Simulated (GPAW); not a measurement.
C: relaxation of cell and atoms with PBEsol+D3(BJ)

The system is C.

```xyz
8
Lattice="2.5221 0.0000 0.0000 -1.2611 2.1842 0.0000 0.0000 0.0000 8.2371" Properties=species:S:1:pos:R:3 pbc="T T T"
C     1.2611    0.7281    6.9501
C     0.0000    1.4561    2.8315
C     1.2611    0.7281    5.4056
C     0.0000    1.4561    1.2870
C     0.0000    0.0000    7.4649
C     0.0000    0.0000    3.3463
C     0.0000    0.0000    4.8908
C     0.0000    0.0000    0.7722
```

This is a hexagonal form of diamond, not graphite.

```yaml
Program: GPAW 26.7.0
Task: relaxation of cell and atoms
Functional: PBEsol
Dispersion: D3(BJ)
Potentials_or_basis: PAW data sets generated in the run's folder for this functional
Cutoff: 800 eV
Basis: pw
k_mesh: 7 × 7 × 2
Occupations: fermi-dirac, width 0.05 eV
Spin: no spin polarisation
Target_pressure: 10 GPa
Maxiter: 150
Optimizer: BFGS
Fmax: 0.02 eV/Å
Max_steps: 40
Target_pressure: 10 GPa
```

```
Relaxed volume                                         : 5.45 Å³/atom
Relaxed cell                                           : a = 2.481 Å, b = 2.481 Å, c = 8.180 Å, α = 90.00°, β = 90.00°, γ = 120.00°
Space group after relaxing (to 0.05 Å)                 : P6_3/mmc (No. 194)
Energy change on relaxing (the enthalpy is what falls) : -0.6 meV/atom
Ionic steps                                            : 9
Pressure after relaxing                                : 10.0 GPa
Largest force after relaxing                           : 0.005 eV/Å
Band gap on the k mesh                                 : 4.49 eV, indirect (least direct gap 5.33 eV)
Dispersion energy per atom                             : -0.135 eV
```

Forces in eV/Å, atoms in the order of the input:
```
C    0.000  0.000  0.005
C    0.000  0.000  0.005
C    0.000  0.000 -0.005
C    0.000  0.000 -0.005
C    0.000  0.000  0.005
C    0.000  0.000  0.005
C    0.000  0.000 -0.005
C    0.000  0.000 -0.005
```

Stress tensor (GPa, compression positive):
```
 9.77  0.00  0.00
 0.00  9.77  0.00
 0.00  0.00 10.33
```

Step by step:
```tsv
step	energy change (eV)	largest force (eV/Å)	pressure (GPa)	volume (Å³)
1	0.0000	0.3304	-8.36	45.38
2	-0.0162	0.0908	-6.89	45.22
3	-0.0252	0.3444	-1.16	44.65
4	-0.0191	0.4054	3.93	44.16
5	-0.0027	0.2139	9.90	43.61
6	-0.0015	0.0371	10.50	43.55
7	-0.0034	0.0006	10.20	43.58
8	-0.0038	0.0022	10.12	43.59
9	-0.0047	0.0051	9.96	43.60
```

Final structure:
```cif
data_structure
_symmetry_space_group_name_H-M 'P 1'
_symmetry_Int_Tables_number 1
_cell_length_a 2.4809
_cell_length_b 2.4809
_cell_length_c 8.1802
_cell_angle_alpha 90.000
_cell_angle_beta 90.000
_cell_angle_gamma 120.000
_cell_volume 43.60
loop_
_atom_site_label
_atom_site_type_symbol
_atom_site_fract_x
_atom_site_fract_y
_atom_site_fract_z
_atom_site_occupancy
C1 C 0.66667 0.33333 0.84441 1
C2 C 0.33333 0.66667 0.34441 1
C3 C 0.66667 0.33333 0.65559 1
C4 C 0.33333 0.66667 0.15559 1
C5 C 0.00000 0.00000 0.90705 1
C6 C 0.00000 0.00000 0.40705 1
C7 C 0.00000 0.00000 0.59295 1
C8 C 0.00000 0.00000 0.09295 1
```

Levels at points of the mesh, in eV from the valence-band top:
| k point | band 14 | band 15 | band 16 | band 17 | band 18 | band 19 |
| --- | --- | --- | --- | --- | --- | --- |
| (0.00, 0.00, 0.00) | -0.26 | 0.00 | 0.00 | 5.33 | 5.33 | 5.54 |
| (0.00, 0.00, 0.50) | -0.69 | -0.69 | -0.69 | 6.13 | 6.13 | 6.13 |

Run time: 3.2 min on 1 thread of Arm Neoverse V1, with other jobs on the host, peak memory 0.29 GiB.

Caveat: the k mesh is coarse; the real-space grid changes only in steps as the cell moves; an odd mesh through Γ misses points on the zone boundary, where band edges often lie. PBEsol gaps usually lie below the measured ones, often by a third to a half.
